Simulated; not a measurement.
NaYbSe2:

```
Yb Se Na
1.0
     2.02840    1.17110    6.92400
    -2.02840    1.17110    6.92400
     0.00000   -2.34219    6.92400
Yb Se Na
1 2 1
Direct
  0.50000 0.50000 0.50000
  0.75762 0.75762 0.75762
  0.24238 0.24238 0.24238
  0.00000 0.00000 0.00000
```

| Quantity | Value |
| --- | --- |
| Program | unnamed code |
| Task | single point |
| Functional | PBE |
| Potentials or basis | built-in PAW |
| Cutoff | 420 eV (not typed: the program's choice for these potentials) |
| k mesh | 8 × 8 × 8 |
| Occupations | fermi-dirac, width 0.05 eV |
| Spin | collinear spin, ferromagnetic start |
| Starting moments | [1.0, 0.0, 0.0, 0.0] μB |

On this cell: pressure 2.2 GPa; largest force 0.247 eV/Å; net moment 0.59 μB per cell; site moments Yb +0.42; Se +0.05; Na +0.00 μB; band gap on the k mesh none (metal or under the smearing width).

The same run follows on a disturbed copy (atoms moved at random, drawn with an rms of 0.05 Å):

```
CELL_PARAMETERS angstrom
2.02840 1.17110 6.92400
-2.02840 1.17110 6.92400
0.00000 -2.34219 6.92400
ATOMIC_POSITIONS crystal
Yb 0.50019 0.49944 0.49938
Se 0.76277 0.74949 0.75733
Se 0.23780 0.25717 0.23930
Na 0.99561 0.00710 0.99264
```

**Question.** What changes?

**Answer.** The energy (extrapolated to zero smearing) moves by +0.0 meV/atom; pressure 1.7 GPa; largest force 0.172 eV/Å; net moment 0.58 μB per cell; site moments Yb +0.42; Se +0.05; Na +0.00 μB; band gap on the k mesh none (metal or under the smearing width).

Forces on the atoms (eV/Å):
```
Yb  -0.029  0.034  0.108
Se  -0.130  0.033 -0.101
Se   0.138 -0.050 -0.089
Na   0.020 -0.017  0.082
```

Stress tensor (GPa, compression positive):
```
 1.81  0.18  0.43
 0.18  1.92 -0.13
 0.43 -0.13  1.39
```

Caveats: spin-orbit coupling is left out, which moves the levels of the heavy elements; without U or exact exchange the f levels are misplaced, which can close gaps and shift moments and volumes.

Cost: of two timed runs behind this (PBE single point; inputs of 4 atoms), the shorter took 62 s of wall time and the longer 4.6 min, on one thread of Intel Xeon at 2.3 GHz. Launch command: `dft run input.yaml --threads 1 --pin off --max-ram 3584MiB --backend cpu --events-out ev --progress --plain --runs-dir out`. The hosts were shared with other jobs. The program was a development build.
